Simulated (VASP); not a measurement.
# ZrSiO4 (Zircon) (I4_1/amd) in VASP: notebook, part 2 of 2

VASP 6.6.1. Earlier steps stand in the parts before.

## Step 4: Single point, RPBE

INCAR

```
SYSTEM = ZrSiO4
PREC = Accurate
ENCUT = 520
EDIFF = 1E-6
ISMEAR = 0
SIGMA = 0.1
LREAL = .FALSE.
LASPH = .TRUE.
NELM = 60
ALGO = Normal
ISIF = 2
LWAVE = .FALSE.
LCHARG = .FALSE.
GGA = RP
```

KPOINTS

```
regular mesh
0
G
  6 6 6
  0 0 0
```

POSCAR

```
ZrSiO4
1.0
   -3.3035000000      3.3035000000      2.9910000000
    3.3035000000     -3.3035000000      2.9910000000
    3.3035000000      3.3035000000     -2.9910000000
Zr Si O
2 2 8
Direct
    0.0000000000      0.0000000000      0.0000000000
    0.7500000000      0.2500000000      0.5000000000
    0.5000000000      0.5000000000      0.0000000000
    0.2500000000      0.7500000000      0.5000000000
    0.6797000000      0.4958000000      0.8161000000
    0.2458000000      0.9297000000      0.3161000000
    0.6797000000      0.8636000000      0.1839000000
    0.6136000000      0.9297000000      0.6839000000
    0.0703000000      0.3864000000      0.3161000000
    0.5042000000      0.3203000000      0.1839000000
    0.0703000000      0.7542000000      0.6839000000
    0.1364000000      0.3203000000      0.8161000000
```

Potentials or basis: VASP PAW PBE potentials, release 64 (Zr_sv, Si, O).

Launch:

```
$ cat potpaw_PBE.64/Zr_sv/POTCAR potpaw_PBE.64/Si/POTCAR potpaw_PBE.64/O/POTCAR > POTCAR
$ mpirun -np 1 vasp_std > vasp.out
```

OUTCAR:

```text
SYSTEM = ZrSiO4
   PREC = Accurate
   ENCUT = 520
   EDIFF = 1E-6
   ISMEAR = 0
   LREAL = .FALSE.
   LASPH = .TRUE.
   NELM = 60
   ISIF = 2
   GGA = RP

 ion  position               nearest neighbor table
   1  0.000  0.000  0.000-   8 2.13   9 2.13   6 2.13  11 2.13  10 2.27   5 2.27  12 2.27   7 2.27
                             3 2.99   3 2.99   2 3.63   2 3.63   2 3.63   2 3.63
   2  0.750  0.250  0.500-   7 2.13  12 2.13  10 2.13   5 2.13  11 2.27   6 2.27   9 2.27   8 2.27
                             4 2.99   4 2.99   1 3.63   1 3.63   1 3.63   1 3.63
   3  0.500  0.500  0.000-   5 1.62  10 1.62   7 1.62  12 1.62   1 2.99   1 2.99
   4  0.250  0.750  0.500-   6 1.62  11 1.62   9 1.62   8 1.62   2 2.99   2 2.99
   5  0.680  0.496  0.816-   3 1.62   2 2.13   1 2.27
   6  0.246  0.930  0.316-   4 1.62   1 2.13   2 2.27
   7  0.680  0.864  0.184-   3 1.62   2 2.13   1 2.27
   8  0.614  0.930  0.684-   4 1.62   1 2.13   2 2.27
   9  0.070  0.386  0.316-   4 1.62   1 2.13   2 2.27
  10  0.504  0.320  0.184-   3 1.62   2 2.13   1 2.27
  11  0.070  0.754  0.684-   4 1.62   1 2.13   2 2.27
  12  0.136  0.320  0.816-   3 1.62   2 2.13   1 2.27

  LATTYP: Found a body centered tetragonal cell.
 ALAT       =     6.6070000000
 C/A-ratio  =     0.9054033601

  Lattice vectors:

 A1 = (  -3.3035000000,   3.3035000000,   2.9910000000)
 A2 = (   3.3035000000,  -3.3035000000,   2.9910000000)
 A3 = (   3.3035000000,   3.3035000000,  -2.9910000000)

Analysis of symmetry for initial positions (statically):
=====================================================================
 Subroutine PRICEL returns:
 Original cell was already a primitive cell.

 Routine SETGRP: Setting up the symmetry group for a
 body centered tetragonal supercell.

 Subroutine GETGRP returns: Found 16 space group operations
 (whereof  8 operations were pure point group operations)
 out of a pool of 16 trial point group operations.

The static configuration has the point symmetry D_2d.
 The point group associated with its full space group is D_4h.

Analysis of symmetry for dynamics (positions and initial velocities):
=====================================================================
 Subroutine PRICEL returns:
 Original cell was already a primitive cell.

 Routine SETGRP: Setting up the symmetry group for a
 body centered tetragonal supercell.

 Subroutine GETGRP returns: Found 16 space group operations
 (whereof  8 operations were pure point group operations)
 out of a pool of 16 trial point group operations.

The dynamic configuration has the point symmetry D_2d.
 The point group associated with its full space group is D_4h.

 Subroutine INISYM returns: Found 16 space group operations
 (whereof  8 operations are pure point group operations),
 and found     1 'primitive' translations

----------------------------------------------------------------------------------------

                                     Primitive cell

  volume of cell :     130.5645

  direct lattice vectors                    reciprocal lattice vectors
    -3.303500000  3.303500000  2.991000000     0.000000000  0.151354624  0.167168171
[... 68 lines left out ...]
  0.333333  0.166667 -0.000000     16.000000
[... 16 lines left out ...]
 -0.333333 -0.333333  0.166667      8.000000
 -0.166667 -0.333333  0.166667      8.000000
 [... further k-points ...]
   k-points           NKPTS =     30   k-points in BZ     NKDIM =     30   number of bands    NBANDS=     48
   number of dos      NEDOS =    301   number of ions     NIONS =     12
   total plane-waves  NPLWV =  74088
   dimension x,y,z NGX =    42 NGY =   42 NGZ =   42
   dimension x,y,z NGXF=    84 NGYF=   84 NGZF=   84
   ions per type =               2   2   8
   NGX,Y,Z   is equivalent  to a cutoff of  12.59, 12.59, 12.59 a.u.
   NGXF,Y,Z  is equivalent  to a cutoff of  25.17, 25.17, 25.17 a.u.
 SYSTEM =  ZrSiO4
   PREC   = accura    normal or accurate (medium, high low for compatibility)
   ISTART =      0    job   : 0-new  1-cont  2-samecut
   ICHARG =      2    charge: 1-file 2-atom 10-const
   ISPIN  =      1    spin polarized calculation?
   LNONCOLLINEAR =      F non collinear calculations
   LSORBIT =      F    spin-orbit coupling
   LASPH  =      T    aspherical Exc in radial PAW
   ENCUT  =  520.0 eV  38.22 Ry    6.18 a.u.  10.31 10.31 10.31*2*pi/ulx,y,z
   NELM   =     60;   NELMIN=  2; NELMDL= -5     # of ELM steps
   EDIFF  = 0.1E-05   stopping-criterion for ELM
   LREAL  =      F    real-space projection
   EDIFFG = 0.1E-04   stopping-criterion for IOM
   NSW    =      0    number of steps for IOM
   IBRION =     -1    ionic relax: 0-MD 1-quasi-New 2-CG
   NFREE  =      0    steps in history (QN), initial steepest desc. (CG)
   ISIF   =      2    stress and relaxation
   ISYM   =      2    0-nonsym 1-usesym 2-fastsym
   POTIM  = 0.5000    time-step for ionic-motion
   TEBEG  =    0.0;   TEEND  =   0.0 temperature during run
   PSTRESS=    0.0 pullay stress
   NELECT =      80.0000    total number of electrons
   NUPDOWN=      -1.0000    fix difference up-down
   EMIN   =  10.00;   EMAX   =-10.00  energy-range for DOS
   EFERMI =   0.00;   METHOD = LEGACY
   ISMEAR =     0;   SIGMA  =   0.10  broadening in eV -4-tet -1-fermi 0-gaus
   EFERMI_NEDOS =   21; number of points for ismear=-14 and -15
   IALGO  =     38    algorithm
   IMIX   =      4    mixing-type and parameters
     AMIX     =   0.40;   BMIX     =  1.00
     AMIX_MAG =   1.60;   BMIX_MAG =  1.00
  volume/ion in A,a.u.               =      10.88        73.42
  Fermi-wavevector in a.u.,A,eV,Ry     =   1.390475  2.627617 26.305782  1.933420
  Thomas-Fermi vector in A             =   2.514406
   LORBIT       =      0    0 simple, 1 ext, 2 COOP (PROOUT), +10 PAW based schemes
   GGA     = RP    functional components
   LHFCALC =     F    Hartree Fock is set to
   AEXX    =    0.0000 exact exchange contribution
   IVDW    =     0    specifies the selected vdW correction
   LEPSILON=     F    determine dielectric tensor
   LRPA    =     F    only Hartree local field effects (RPA)
 non-spin polarized calculation
 Gauss-broadening in eV      SIGMA  =   0.10
  energy-cutoff  :      520.00
  volume of cell :      130.56
 maximum number of plane-waves:      3555
 NGX is ok and might be reduce to    42
   NGX = 21   NGY = 21   NGZ = 21

 number of electron      80.0000008 magnetization

 Free energy of the ion-electron system (eV)
  ---------------------------------------------------
  ext. energy  EPLUGINS =         0.00000000
  ---------------------------------------------------
  free energy    TOTEN  =      -100.24836871 eV

  energy without entropy =     -100.24836871  energy(sigma->0) =     -100.24836871

 E-fermi :   5.3475     XC(G=0): -10.7784

 val. band max:        4.9119701915   @ k =   0.0000   0.0000   0.0000
 cond. band min:       9.6892453924   @ k =   0.3333   0.1667   0.1667
 fundamental gap:      4.7772752009
 Fermi energy:         5.3475050735

 k-point     1 :       0.0000    0.0000    0.0000
  band No.  band energies     occupation
      1     -42.7410      2.00000
      2     -42.7127      2.00000
      3     -21.0103      2.00000
      4     -21.0103      2.00000
      5     -20.8906      2.00000
      6     -20.8420      2.00000
[... 1213 lines left out ...]
     47      12.1017      0.00000
     48      12.1881      0.00000

 [... further k-points ...]
[... 5 lines left out ...]
  --------------------------------------------------------------------------------------
  -------------------------------------------------------------------------------------
  Total        8.8905011      8.8905011      9.5125518      0.0000000      0.0000000      0.0000000
  in kB      109.0967462    109.0967462    116.7300283      0.0000000      0.0000000      0.0000000
  external PRESSURE =     111.6411736 kB  Pullay stress =       0.0000000 kB

 VOLUME and BASIS-vectors are now :
 -----------------------------------------------------------------------------
  energy-cutoff  :      520.00
  volume of cell :      130.56
      direct lattice vectors                 reciprocal lattice vectors
    -3.303500000  3.303500000  2.991000000     0.000000000  0.151354624  0.167168171
     3.303500000 -3.303500000  2.991000000     0.151354624  0.000000000  0.167168171
     3.303500000  3.303500000 -2.991000000     0.151354624  0.151354624  0.000000000

 POSITION                                       TOTAL-FORCE (eV/Angst)
 -----------------------------------------------------------------------------------
      0.00000      0.00000      0.00000        -0.000000     -0.000000      0.000000
     -0.00000      3.30350      1.49550        -0.000000     -0.000000      0.000000
      0.00000      0.00000      2.99100        -0.000000     -0.000000      0.000000
      3.30350     -0.00000      1.49550        -0.000000     -0.000000      0.000000
      2.08847      3.30350      1.07497        -0.343892     -0.000000      0.163974
      3.30350     -1.21503      2.57047        -0.000000     -0.343892      0.163974
      1.21503     -0.00000      4.06597         0.343892     -0.000000      0.163974
      3.30350      1.21503      2.57047         0.000000      0.343892      0.163974
      2.08847      0.00000      0.42053        -0.343892     -0.000000     -0.163974
      0.00000      1.21503      1.91603        -0.000000      0.343892     -0.163974
      4.51853      0.00000      0.42053         0.343892     -0.000000     -0.163974
      3.30350      2.08847     -1.07497        -0.000000     -0.343892     -0.163974
 -----------------------------------------------------------------------------------
    total drift:                                0.000000      0.000000     -0.000000

  FREE ENERGIE OF THE ION-ELECTRON SYSTEM (eV)
  ---------------------------------------------------
  free  energy   TOTEN  =      -100.2483687070 eV

  energy  without entropy=     -100.2483687070  energy(sigma->0) =     -100.24836871
```

It took 1.7 min on 1 thread of Intel Xeon 6975P-C (Granite Rapids), shared host; peak memory 0.34 GiB.

What came out:

```
Free energy            : -100.2484 eV
Pressure               : 11.2 GPa
Largest force          : 0.381 eV/Å
Band gap on the k mesh : 4.78 eV, indirect (least direct gap 5.00 eV)
```

Forces on the atoms (eV/Å):
```
Zr   0.000  0.000  0.000
Zr   0.000  0.000  0.000
Si   0.000  0.000  0.000
Si   0.000  0.000  0.000
O   -0.344  0.000  0.164
O    0.000 -0.344  0.164
O    0.344  0.000  0.164
O    0.000  0.344  0.164
O   -0.344  0.000 -0.164
O    0.000  0.344 -0.164
O    0.344  0.000 -0.164
O    0.000 -0.344 -0.164
```

Caveat: the PAW data sets were made with another functional, which shifts forces and pressure a little.

## Step 5: Single point, RPBE

run.py

```python
from ase.calculators.vasp import Vasp
from ase.dft.bandgap import bandgap
from ase.spacegroup import crystal

atoms = crystal(
    ['Zr', 'Si', 'O'],
    basis=[[0.0, 0.0, 0.0], [0.0, 0.0, 0.5], [0.3161, 0.5, 0.1797]],
    spacegroup=141,
    setting=1,
    cellpar=[6.607, 6.607, 5.982, 90.0, 90.0, 90.0],
    primitive_cell=True,
)
calc = Vasp(
    directory='calc',
    xc='rpbe',
    pp='PBE',
    setups='materialsproject',
    prec='Accurate',
    encut=520,
    ediff=1e-06,
    ismear=0,
    sigma=0.1,
    lreal=False,
    lasph=True,
    nelm=80,
    algo='Normal',
    isif=2,
    lwave=False,
    lcharg=False,
    kpts=[6, 6, 6],
    gamma=True,
)
atoms.calc = calc

print('energy (eV):', atoms.get_potential_energy())
print('free energy (eV):', atoms.get_potential_energy(force_consistent=True))
print('forces (eV/A):')
print(atoms.get_forces())
print('stress (eV/A^3, Voigt):', atoms.get_stress())
print('Fermi level (eV):', calc.get_fermi_level())
gap, top, bottom = bandgap(calc)
print('band gap (eV):', gap, 'from (spin, k, band)', top, 'to', bottom)
```

Potentials or basis: VASP PAW PBE potentials, release 64 (O, Zr_sv, Si).

Launch:

```
$ python run.py
```

Run time: 1.9 min. Hardware: 1 thread of Intel Xeon 6975P-C (Granite Rapids), shared host; peak memory 0.33 GiB.

It converged, with:

| Item | Value |
| --- | --- |
| Free energy | -100.2484 eV |
| Pressure | 11.2 GPa |
| Largest force | 0.381 eV/Å |
| Band gap on the k mesh | 4.78 eV, indirect (least direct gap 5.00 eV) |

Forces on the atoms (eV/Å):
```
O    0.000 -0.344  0.164
O    0.000 -0.344 -0.164
Zr   0.000  0.000  0.000
Zr   0.000  0.000  0.000
Si   0.000  0.000  0.000
Si   0.000  0.000  0.000
O   -0.344  0.000  0.164
O    0.344  0.000  0.164
O   -0.344  0.000 -0.164
O    0.344  0.000 -0.164
O    0.000  0.344  0.164
O    0.000  0.344 -0.164
```

Stress tensor (GPa, compression positive):
```
10.91  0.00  0.00
 0.00 10.91  0.00
 0.00  0.00 11.67
```

Levels at points of the mesh, in eV from the valence-band top:
```
           k point  band 36  band 37  band 38  band 39  band 40  band 41  band 42  band 43  band 44  band 45
(0.00, 0.00, 0.00)    -0.66    -0.55    -0.54    -0.54     0.00     5.00     5.37     5.45     5.45     6.31
(0.50, 0.00, 0.00)    -1.15    -0.96    -0.83    -0.25    -0.17     4.95     5.18     5.84     5.92     6.14
(0.50, 0.50, 0.00)    -0.99    -0.93    -0.93    -0.60    -0.60     4.83     4.83     5.79     5.79     5.82
(0.50, 0.50, 0.50)    -1.35    -1.11    -1.11    -0.75    -0.75     5.52     5.52     5.87     5.87     5.95
```

Caveat: the PAW data sets were made with another functional, which shifts forces and pressure a little.

## Step 6: For comparison

An earlier run on the cell as given: functional PBE; potentials or basis VASP PAW PBE potentials, release 64 (Zr_sv, Si, O); cutoff 520 eV; k mesh 6 × 6 × 6; occupations fermi-dirac, width 0.05 eV; no spin polarisation.

- Pressure: 7.0 GPa
- Largest force: 0.371 eV/Å
- Band gap on the k mesh: 4.74 eV, indirect (least direct gap 4.97 eV)

## Step 7: The runs side by side

| task | level | potentials or basis | cell | k mesh | cutoff (eV) | smearing | gap on the mesh (eV) | pressure (GPa) | relaxed volume (Å³/atom) | largest force (eV/Å) |
| --- | --- | --- | --- | --- | --- | --- | --- | --- | --- | --- |
| relaxation of cell and atoms | PBEsol | VASP PAW PBE potentials, release 64 (Zr_sv, Si, O) | relaxed | 5 × 5 × 5 | 600 | fermi-dirac 0.05 eV | 4.70 | 0.1 | 10.91 | 0.02 |
| relaxation of cell and atoms | RPBE | VASP PAW PBE potentials, release 64 (Zr_sv, Si, O) | relaxed | 5 × 5 × 5 | 600 | fermi-dirac 0.05 eV | 4.51 | 0.0 | 11.41 | 0.02 |
| single point | RPBE | VASP PAW PBE potentials, release 64 (Zr_sv, Si, O) | as given | 6 × 6 × 6 | 520 | gaussian 0.1 eV | 4.78 | 11.2 | - | 0.38 |
| single point | RPBE | VASP PAW PBE potentials, release 64 (O, Zr_sv, Si) | as given | 6 × 6 × 6 | 520 | gaussian 0.1 eV | 4.78 | 11.2 | - | 0.38 |
| single point | PBE | VASP PAW PBE potentials, release 64 (Zr_sv, Si, O) | as given | 6 × 6 × 6 | 520 | fermi-dirac 0.05 eV | 4.74 | 7.0 | - | 0.37 |

Alike in all rows: no spin polarisation.

Caveats: the PAW data sets were made with another functional, which shifts forces and pressure a little (some runs); an odd mesh through Γ misses points on the zone boundary, where band edges often lie (some runs).

Absolute energies hang on the potentials; compare differences alone.
